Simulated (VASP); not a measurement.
# InTe (Pm-3m) in VASP: RPA correlation energy with PBE

Aim: the RPA correlation energy of InTe with PBE.

Program: VASP 6.6.1. These are calculated values, not measurements. Logs are shortened: lines on timing, memory, paths and dates and some standing lists are left out, and cuts for length are marked.

## (1) The undisturbed crystal

Symmetry: Pm-3m, No. 221, cubic system. Conventional cell: a = 3.882 Å, b = 3.882 Å, c = 3.882 Å, α = 90.00°, β = 90.00°, γ = 90.00°. Te (site symmetry m-3m) has 8 In at 3.36 Å as nearest neighbours. Around In (site symmetry m-3m) lie 8 Te at 3.36 Å.

The cell comes from a database or a generator and needn't be the stable form of this composition.

## (2) RPA correlation energy, PBE (volume scaled by 1.04)

The input, POSCAR:

```
InTe
1.0
    3.9334454904      0.0000000000      0.0000000000
    0.0000000000      3.9334454904      0.0000000000
    0.0000000000      0.0000000000      3.9334454904
Te In
1 1
Direct
    0.5000000000      0.5000000000      0.5000000000
    0.0000000000      0.0000000000      0.0000000000
```

The input, INCAR.step1:

```
SYSTEM = InTe
PREC     = Accurate       ! precision mode
ENCUT    = 400            ! plane-wave cutoff, eV
EDIFF    = 1E-8           ! SCF threshold, eV
ISMEAR   = 0              ! smearing method
SIGMA    = 0.05           ! smearing width, eV
LREAL    = .False.        ! projectors in reciprocal space
LASPH    = .True.         ! aspherical terms in the spheres
NELM     = 80             ! most SCF steps
ALGO     = Fast           ! electronic algorithm
LWAVE    = .True.         ! write WAVECAR
LCHARG   = .False.        ! write CHGCAR
GGA      = PE             ! functional
```

The input, INCAR.step2:

```
SYSTEM = InTe
PREC     = Accurate       ! precision mode
ENCUT    = 400            ! plane-wave cutoff, eV
EDIFF    = 1E-8           ! SCF threshold, eV
ISMEAR   = 0              ! smearing method
SIGMA    = 0.05           ! smearing width, eV
LREAL    = .False.        ! projectors in reciprocal space
LASPH    = .True.         ! aspherical terms in the spheres
NELM     = 1              ! most SCF steps
ALGO     = EIGENVAL       ! electronic algorithm
LWAVE    = .False.        ! write WAVECAR
LCHARG   = .False.        ! write CHGCAR
GGA      = PE             ! functional
LHFCALC  = .True.         ! exact exchange
AEXX     = 1.0            ! exact-exchange fraction
ALDAC    = 0.0          
AGGAC    = 0.0          
ISTART   = 1            
PRECFOCK = Fast
```

The input, INCAR.step3:

```
SYSTEM = InTe
PREC     = Accurate       ! precision mode
ENCUT    = 400            ! plane-wave cutoff, eV
EDIFF    = 1E-8           ! SCF threshold, eV
ISMEAR   = 0              ! smearing method
SIGMA    = 0.05           ! smearing width, eV
LREAL    = .False.        ! projectors in reciprocal space
LASPH    = .True.         ! aspherical terms in the spheres
NELM     = 1              ! most SCF steps
ALGO     = Exact          ! electronic algorithm
LWAVE    = .True.         ! write WAVECAR
LCHARG   = .False.        ! write CHGCAR
GGA      = PE             ! functional
NBANDS   = 1141           ! bands
LOPTICS  = .True.         ! frequency-dependent dielectric function
ISTART   = 1
```

The input, INCAR.step4:

```
SYSTEM = InTe
PREC     = Accurate       ! precision mode
ENCUT    = 400            ! plane-wave cutoff, eV
EDIFF    = 1E-8           ! SCF threshold, eV
ISMEAR   = 0              ! smearing method
SIGMA    = 0.05           ! smearing width, eV
LREAL    = .False.        ! projectors in reciprocal space
LASPH    = .True.         ! aspherical terms in the spheres
NELM     = 80             ! most SCF steps
ALGO     = ACFDT          ! electronic algorithm
LWAVE    = .False.        ! write WAVECAR
LCHARG   = .False.        ! write CHGCAR
GGA      = PE             ! functional
NBANDS   = 1141           ! bands
ENCUTGW  = 200            ! cutoff of the response function
NOMEGA   = 12             ! frequency points
ISTART   = 1            
PRECFOCK = Fast
```

The input, KPOINTS:

```
regular mesh
0
Gamma
  3 3 3
  0 0 0
```

Potentials or basis: VASP PAW PBE potentials, release 64 (Te_GW, In_d_GW).

Run with:

```bash
cat potpaw_PBE.64/Te_GW/POTCAR potpaw_PBE.64/In_d_GW/POTCAR > POTCAR
cp INCAR.step1 INCAR
mpirun -np 1 vasp_std > vasp.out
cp INCAR.step2 INCAR
mpirun -np 1 vasp_std > vasp.out
cp INCAR.step3 INCAR
mpirun -np 1 vasp_std > vasp.out
cp INCAR.step4 INCAR
mpirun -np 1 vasp_std > vasp.out
```

OUTCAR:

```text
SYSTEM = InTe
   PREC = Accurate
   ENCUT = 400
   EDIFF = 1E-8
   ISMEAR = 0
   LREAL = .False.
   LASPH = .True.
   NELM = 80
   GGA = PE
   ENCUTGW = 200
   ISTART = 1
   PRECFOCK = Fast

 ion  position               nearest neighbor table
   1  0.500  0.500  0.500-   2 3.41   2 3.41   2 3.41   2 3.41   2 3.41   2 3.41   2 3.41   2 3.41

   2  0.000  0.000  0.000-   1 3.41   1 3.41   1 3.41   1 3.41   1 3.41   1 3.41   1 3.41   1 3.41

  LATTYP: Found a simple cubic cell.
 ALAT       =     3.9334454904

  Lattice vectors:

 A1 = (   3.9334454904,   0.0000000000,   0.0000000000)
 A2 = (   0.0000000000,   3.9334454904,   0.0000000000)
 A3 = (   0.0000000000,   0.0000000000,   3.9334454904)

Analysis of symmetry for initial positions (statically):
=====================================================================
 Subroutine PRICEL returns:
 Original cell was already a primitive cell.

 Routine SETGRP: Setting up the symmetry group for a
 simple cubic supercell.

 Subroutine GETGRP returns: Found 48 space group operations
 (whereof 48 operations were pure point group operations)
 out of a pool of 48 trial point group operations.

The static configuration has the point symmetry O_h .

Analysis of symmetry for dynamics (positions and initial velocities):
=====================================================================
 Subroutine PRICEL returns:
 Original cell was already a primitive cell.

 Routine SETGRP: Setting up the symmetry group for a
 simple cubic supercell.

 Subroutine GETGRP returns: Found 48 space group operations
 (whereof 48 operations were pure point group operations)
 out of a pool of 48 trial point group operations.

The dynamic configuration has the point symmetry O_h .

 Subroutine INISYM returns: Found 48 space group operations
 (whereof 48 operations are pure point group operations),
 and found     1 'primitive' translations

----------------------------------------------------------------------------------------

                                     Primitive cell

  volume of cell :      60.8582

  direct lattice vectors                    reciprocal lattice vectors
     3.933445490  0.000000000  0.000000000     0.254230039  0.000000000  0.000000000
     0.000000000  3.933445490  0.000000000     0.000000000  0.254230039  0.000000000
     0.000000000  0.000000000  3.933445490     0.000000000  0.000000000  0.254230039

  length of vectors
     3.933445490  3.933445490  3.933445490     0.254230039  0.254230039  0.254230039

  position of ions in fractional coordinates (direct lattice)
     0.500000000  0.500000000  0.500000000
     0.000000000  0.000000000  0.000000000

  ion indices of the primitive-cell ions
   primitive index   ion index
                 1           1
                 2           2

----------------------------------------------------------------------------------------

 KPOINTS: regular mesh

Automatic generation of k-mesh.
 Grid dimensions read from file:
 generate k-points for:    3    3    3

 Generating k-lattice:

  Cartesian coordinates                     Fractional coordinates (reciprocal lattice)
     0.084743346  0.000000000  0.000000000     0.333333333  0.000000000  0.000000000
     0.000000000  0.084743346  0.000000000     0.000000000  0.333333333  0.000000000
     0.000000000  0.000000000  0.084743346     0.000000000  0.000000000  0.333333333

  Length of vectors
     0.084743346  0.084743346  0.084743346

  Shift w.r.t. Gamma in fractional coordinates (k-lattice)
     0.000000000  0.000000000  0.000000000

 Subroutine IBZKPT returns following result:
 ===========================================

 Found      4 irreducible k-points:

 Following reciprocal coordinates:
            Coordinates               Weight
  0.000000  0.000000  0.000000      1.000000
  0.333333  0.000000  0.000000      6.000000
  0.333333  0.333333  0.000000     12.000000
  0.333333  0.333333  0.333333      8.000000
   k-points           NKPTS =      4   k-points in BZ     NKDIM =     27   number of bands    NBANDS=   1141
   number of dos      NEDOS =    301   number of ions     NIONS =      2
   total plane-waves  NPLWV =  21952
   dimension x,y,z NGX =    28 NGY =   28 NGZ =   28
   dimension x,y,z NGXF=    56 NGYF=   56 NGZF=   56
   ions per type =               1   1
   NGX,Y,Z   is equivalent  to a cutoff of  11.83, 11.83, 11.83 a.u.
   NGXF,Y,Z  is equivalent  to a cutoff of  23.67, 23.67, 23.67 a.u.
 SYSTEM =  InTe
   PREC   = accura    normal or accurate (medium, high low for compatibility)
   ISTART =      1    job   : 0-new  1-cont  2-samecut
   ICHARG =      0    charge: 1-file 2-atom 10-const
   ISPIN  =      1    spin polarized calculation?
   LNONCOLLINEAR =      F non collinear calculations
   LSORBIT =      F    spin-orbit coupling
   LASPH  =      T    aspherical Exc in radial PAW
   ENCUT  =  400.0 eV  29.40 Ry    5.42 a.u.   6.41  6.41  6.41*2*pi/ulx,y,z
   NELM   =     80;   NELMIN=  2; NELMDL=  0     # of ELM steps
   EDIFF  = 0.1E-07   stopping-criterion for ELM
   LREAL  =      F    real-space projection
   EDIFFG = 0.1E-06   stopping-criterion for IOM
   NSW    =      0    number of steps for IOM
   IBRION =     -1    ionic relax: 0-MD 1-quasi-New 2-CG
   NFREE  =      0    steps in history (QN), initial steepest desc. (CG)
   ISIF   =      0    stress and relaxation
   ISYM   =      3    0-nonsym 1-usesym 2-fastsym
   POTIM  = 0.5000    time-step for ionic-motion
   TEBEG  =    0.0;   TEEND  =   0.0 temperature during run
   PSTRESS=    0.0 pullay stress
   NELECT =      19.0000    total number of electrons
   NUPDOWN=      -1.0000    fix difference up-down
   EMIN   =  10.00;   EMAX   =-10.00  energy-range for DOS
   EFERMI =   0.00;   METHOD = LEGACY
   ISMEAR =     0;   SIGMA  =   0.05  broadening in eV -4-tet -1-fermi 0-gaus
   EFERMI_NEDOS =   21; number of points for ismear=-14 and -15
   IALGO  =     38    algorithm
   IMIX   =      4    mixing-type and parameters
     AMIX     =   0.40;   BMIX     =  1.00
     AMIX_MAG =   1.60;   BMIX_MAG =  1.00
  volume/ion in A,a.u.               =      30.43       205.35
  Fermi-wavevector in a.u.,A,eV,Ry     =   1.110588  2.098707 16.781497  1.233405
  Thomas-Fermi vector in A             =   2.247141
   LORBIT       =      0    0 simple, 1 ext, 2 COOP (PROOUT), +10 PAW based schemes
   GGA     = PE    functional components
   LHFCALC =     T    Hartree Fock is set to
   PRECFOCK=fast      Normal, Fast or Accurate (Low or Medium for compatibility)
   ENCUT4O =  -1.0   cutoff for four orbital integrals eV
   NKREDX  =     1    reduce k-point grid by
   NKREDY  =     1    reduce k-point grid by
   NKREDZ  =     1    reduce k-point grid by
   AEXX    =    1.0000 exact exchange contribution
   HFSCREEN=    0.0000 screening length (either q_TF or 0.3 A-1)
   HFSCREENC=   0.0000 screening length for correlation (either q_TF or 0.3 A-1)
   ENCUTFOCK=  -1.0 apply spherical cutoff to Coloumb kernel
   IVDW    =     0    specifies the selected vdW correction
   LEPSILON=     F    determine dielectric tensor
   LRPA    =     F    only Hartree local field effects (RPA)
   LRPAFORCE           =     F    calculate RPA forces
   ENCUTGW             = 200.0    cutoff for response function in eV
   ENCUTGWSOFT         = 160.0    soft cutoff for Coulomb kernel in GW response function in eV
   ENCUTLF             =  -1.0    cutoff for local field effects
   NELMGW              =     1    number of iterations in solving QP/BSE equation
   NELMHF              =     1    number of iterations in the inner HF iteration
   NKREDLFX            =     1    NKREDLFY  =   1   NKREDLFZ  =   1
 non-spin polarized calculation
 Gauss-broadening in eV      SIGMA  =   0.05
  energy-cutoff  :      400.00
  volume of cell :       60.86
 maximum number of plane-waves:      1141
 NGX is ok and might be reduce to    28
  NGX = 14; NGY = 14; NGZ = 14
   NGX = 13   NGY = 13   NGZ = 13
 maximum number of plane-waves:       402

      cutoff energy     smooth cutoff   RPA   correlation   Hartree contr. to MP2
---------------------------------------------------------------------------------
            200.000           160.000      -28.2677607224     -420.3134071471
            190.476           152.381      -28.1007831023     -420.1045794787
            181.406           145.125      -27.9186993379     -419.8743512739
            172.768           138.214      -27.7243792507     -419.6259029987
            164.541           131.632      -27.5149297490     -419.3555510116
            156.705           125.364      -27.2903986966     -419.0633810870
            149.243           119.394      -27.0485131285     -418.7458075064
            142.136           113.709      -26.7968833508     -418.4128394765
  linear regression
  converged value                          -30.4699556217     -423.1688334346
```

It took 9.9 min on 1 thread of Intel Xeon 6975P-C (Granite Rapids), shared host; peak memory 0.77 GiB.

Results:

* Band gap on the k mesh, mean-field level: none (metal or under the smearing width)
* RPA correlation energy: -15.235 eV/atom
* RPA total energy per cell: -40.345 eV
* RPA correlation energy per cell: -30.470 eV

Levels at points of the mesh, in eV from the Fermi level:
```tsv
k point	band 5	band 6	band 7	band 8	band 9	band 10	band 11	band 12	band 13
(0.00, 0.00, 0.00)	-14.13	-11.83	-3.28	-1.23	-1.23	-1.23	4.28	4.28	6.93
```

Caveat: the k mesh is coarse (spacing up to 0.53 Å⁻¹), so the values aren't converged; the ground state has no gap, which makes the many-body step unreliable.
